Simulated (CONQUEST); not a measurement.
**Te2W under changes of volume**

One of the cells (25.750 Å³/atom); the others are scaled copies at fixed shape and fractional positions:

```xyz
12
Lattice="3.4960 0.0000 0.0000 0.0000 6.2820 0.0000 0.0000 0.0000 14.0700" Properties=species:S:1:pos:R:3 pbc="T T T"
W     0.0000    5.6569    7.0350
W     1.7480    0.6251    0.0000
W     1.7480    3.4011    7.2446
W     0.0000    2.8809    0.2096
Te    1.7480    5.0269    5.0652
Te    0.0000    1.2551   12.1002
Te    0.0000    5.3504    1.5575
Te    1.7480    0.9316    8.5925
Te    1.7480    2.2358    2.1823
Te    0.0000    4.0462    9.2173
Te    0.0000    1.8475    5.6772
Te    1.7480    4.4345   12.7122
```

```yaml
Program: CONQUEST 1.3
Functional: PBE
Potentials_or_basis: PseudoDojo NC PBE, SZP, grid of 36 × 60 × 144 points
k_mesh: 8 × 5 × 2
Occupations: fermi-dirac, width 0.05 eV
Spin: no spin polarisation
```

```csv
volume (Å³/atom),energy over the lowest point (meV/atom),pressure (GPa),largest force (eV/Å)
24.205,?,?,?
24.720,99.53,13.1,1.944
25.235,62.61,10.0,1.543
25.750,35.18,7.1,1.132
26.265,16.24,4.7,0.782
26.780,4.68,2.5,0.448
27.295,0.00,0.5,0.248
```

Task: What does the run at 24.205 Å³/atom give?

Result: Energy over the lowest point 146.69 meV/atom; pressure 16.4 GPa; largest force 2.390 eV/Å.

Worked out: A Birch-Murnaghan fit of order 3 (a polynomial in V^(-2/3)) to the other rows has its minimum at 27.44 Å³/atom, just outside them, with B0 = V·E''(V) = 96 GPa and B' = 5.0 at fixed shape and positions, which overstates the stiffness. It gives 147.04 meV/atom at 24.205 Å³/atom, against the run's 146.69, and -dE/dV = 16.6 GPa, against 16.4.

Energies are extrapolated to zero smearing.

Caveats: the atomic basis is small; the basis of atomic orbitals isn't converged, which shifts pressures, moduli and gaps; this functional lacks dispersion, which binds the layers, so the pressure and a relaxed spacing across them are unreliable (some runs); forces of over 1 eV/Å show positions far from the minimum, so gaps and moduli don't describe the material at rest (some runs).

Timing: 7 timed runs behind this (PBE equation of state) needed 2.9 to 4.6 min of wall time each (median 3.5 min), on one thread of Intel Xeon Platinum 8488C (Sapphire Rapids). Launch command: `Conquest`. The hosts were shared with other jobs, which can slow a run.
